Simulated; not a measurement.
The calculation used an electronic-structure code, DFT, PBE, all-electron PAW with datasets made for the crystal, scalar-relativistic.

Each compound is held at the geometry listed; prototypes and MP cells needn't be known phases (conventional cell, sites, settings):

EuZn: Pm-3m, a = 3.81 Å, b = 3.81 Å, c = 3.81 Å, α = 90.00°, β = 90.00°, γ = 90.00°; Eu 1a (0.000 0.000 0.000), Zn 1b (0.500 0.500 0.500); COD 1524569, reported; 10×10×10 k mesh, smearing 0.05 eV, cell moment 7.0 μB from parallel starts
ZnNi: Pm-3m, a = 2.91 Å, b = 2.91 Å, c = 2.91 Å, α = 90.00°, β = 90.00°, γ = 90.00°; Zn 1b (0.500 0.500 0.500), Ni 1a (0.000 0.000 0.000); COD 1523806, reported, may be off; 13×13×13 k mesh, smearing 0.08 eV, cell moment 0.0 μB from parallel starts
CaZn2Sb2: P-3m1, a = 4.44 Å, b = 4.44 Å, c = 7.46 Å, α = 90.00°, β = 90.00°, γ = 120.00°; Ca 1a (0.000 0.000 0.000), Zn 2d (0.333 0.667 0.631), Sb 2d (0.333 0.667 0.257); COD 7221359, reported; 7×7×4 k mesh, smearing 0.05 eV, no spin
YbZn: Pm-3m, a = 3.63 Å, b = 3.63 Å, c = 3.63 Å, α = 90.00°, β = 90.00°, γ = 90.00°; Yb 1a (0.000 0.000 0.000), Zn 1b (0.500 0.500 0.500); COD 1523386, reported; 11×11×11 k mesh, smearing 0.05 eV, no spin

The contact density is the mean electron density over the nuclear volume; datasets are made for each crystal, so small differences are uncertain.

Where the f shell is localised, expect the real compound to differ from this run without U.

Semilocal functionals give too small gaps and can close them; gaps under 0.4 eV may also close off the mesh.

Spin–orbit coupling is left out, though it moves levels of the heavy atoms by tenths of an eV or more.

The table gives the contact density at Zn, relative to EuZn (Pm-3m).

```tsv
compound	Δρ(0)	gap
EuZn (Pm-3m)	0.00 e/Å³	none
ZnNi (Pm-3m)	-18.24 e/Å³	none
CaZn2Sb2 (P-3m1)	-21.21 e/Å³	none
YbZn (Pm-3m)	-1.36 e/Å³	none
```

Time and hardware: 4 timed runs behind this (inputs of 2 to 5 atoms) took 21 to 56 s of wall time each, on 1 to 2 threads of Arm Neoverse V1 (where recorded). Some hosts were shared with other jobs. The program was a development build.
